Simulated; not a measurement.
## All-electron card of Ba$_{2}$NCl

```
Ba N Cl
1.0
     2.06613    1.19288    7.64794
    -2.06613    1.19288    7.64794
     0.00000   -2.38576    7.64794
Ba N Cl
2 1 1
Direct
  0.23146 0.23146 0.23146
  0.76854 0.76854 0.76854
  0.50000 0.50000 0.50000
  0.00000 0.00000 0.00000
```

Atoms are numbered in the order listed.

The cell is the one relaxed in the Materials Project (mp-1018099), not relaxed further here; entries there can be hypothetical.

No spin–orbit coupling, which matters for the heavy atoms here.

Methods: DFT, PBEsol, all-electron LAPW, scalar-relativistic; DFT, PBEsol, PAW with the program's default frozen-core files, scalar-relativistic.

For LAPW: a Γ-centred 8×8×8 k mesh, Fermi–Dirac smearing of 0.03 eV, basis error target 1 meV/atom, no spin polarisation. PAW takes a cutoff of 420 eV at this cell (files made with PBE, cores remade for this functional). The runs share mesh, smearing and spin set-up. Values come from LAPW unless marked.

| Property | Result |
| --- | --- |
| Bader charges (from the PAW run) | Ba1 +1.31, N3 -1.78, Cl4 -0.83 e |
| Volume per atom | 28.27 Å³ |

Question: Give the computed value. Band gap.

Answer: 1.02 eV, direct at F (0.5, 0, 0.5).

Question: Pressure at this cell: what does the calculation give?

Answer: -2.41 GPa.

Question: Give the computed value. Stress xx, yy, zz (compression positive).

Answer: -2.38, -2.38, -2.46 GPa.

Question: Predict this quantity. Löwdin charges (with 0.83 e of the cell spilling out of the atomic basis, so their sizes and signs hang on that basis).

Answer: Ba1 1.61, N3 -1.68, Cl4 -0.71 e.

Question: Give the computed value. Largest force.

Answer: 0.182 eV/Å on Ba1.

Cost: of two timed runs behind this (inputs of 4 atoms), the shorter took 29 s of wall time and the longer 73 s, on one thread of Intel Xeon Platinum 8488C (Sapphire Rapids). Launch command: `dft run input.yaml --threads 1 --pin off --max-ram 4096MiB --backend cpu --events-out ev --progress --plain --runs-dir out`. The hosts were shared, and the program was a development build.
